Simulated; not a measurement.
The cell is CdBr2 (R-3m) from a database of computed structures; cell and atoms were relaxed with r2SCAN+rVV10. Cd is surrounded by 6 Br at 2.78 Å; Br is surrounded by 3 Cd at 2.78 Å.

Space group R-3m:H (No. 166). a = 3.980 Å, b = 3.980 Å, c = 37.644 Å, α = 90.00°, β = 90.00°, γ = 120.00°
```json
{"atom": "Cd", "site": "3a", "symmetry": "-3m", "x": "0.0000", "y": "0.0000", "z": "0.0000"}
{"atom": "Cd", "site": "3b", "symmetry": "-3m", "x": "0.3333", "y": "0.6667", "z": "0.1667"}
{"atom": "Br", "site": "6c", "symmetry": "3m", "x": "0.0000", "y": "0.0000", "z": "0.2083"}
{"atom": "Br", "site": "6c", "symmetry": "3m", "x": "0.3333", "y": "0.6667", "z": "0.2917"}
```

4 runs of the program on this cell differ in the functional (and in the settings that go with it). Levels are in eV from each run's valence top; v1 is the last filled band, c1 the first empty one.

Run A, mean stress -2.3 GPa (compression positive):
```tsv
point	v2	v1	c1	c2
Γ	0.00	0.00	2.54	3.90
T	-0.06	-0.06	3.22	3.24
H₂	-0.35	-0.30	4.17	4.23
L	-0.20	-0.20	3.50	3.54
```

Run B, mean stress +0.9 GPa (compression positive):
```tsv
point	v2	v1	c1	c2
Γ	0.00	0.00	3.50	4.72
T	-0.06	-0.06	4.10	4.12
H₂	-0.34	-0.29	4.94	5.00
L	-0.19	-0.19	4.29	4.34
```

Run C, mean stress +1.2 GPa (compression positive):
```tsv
point	v2	v1	c1	c2
Γ	-0.01	-0.01	4.06	5.38
T	-0.07	-0.07	4.70	4.72
H₂	-0.36	-0.31	5.67	5.74
L	-0.21	-0.21	4.98	5.02
```

Run D, mean stress +1.2 GPa (compression positive):
```tsv
point	v2	v1	c1	c2
Γ	-0.01	-0.01	4.67	6.02
T	-0.07	-0.07	5.32	5.34
H₂	-0.37	-0.32	6.33	6.39
L	-0.21	-0.21	5.62	5.66
```

**Question.** Match the runs to LDA, r2SCAN, HSE06, DDH-PBE0.

**Answer.** A is LDA, B is r2SCAN, C is HSE06, D is DDH-PBE0. In order of the gap: LDA 2.54, r2SCAN 3.50, HSE06 4.06, DDH-PBE0 4.67 eV.

The values are computed, spin-unpolarised, and not measurements.

The runs are scalar-relativistic, without spin-orbit coupling.

The program warns that its thresholds are loose for a hybrid's stress.

Cost: 8 timed runs behind this (inputs of 6 atoms; 1 unconverged or failed) lasted 6.6 s to 4.4 min of wall time each (median 36 s), on 4 threads of Arm Neoverse V1. Of these: LDA single point, 6.6 s; PBE band structure, 10 s; r2SCAN single point, 19 s; r2SCAN+rVV10 relaxation, 52 s; HSE06 single point, 2.5 min. Launch command: `dft run input.yaml --threads 4 --pin off --max-ram 5529MiB --backend cpu --events-out ev --progress --plain --runs-dir out`. This isn't a like-for-like benchmark. The hosts were shared, and the program was a development build.
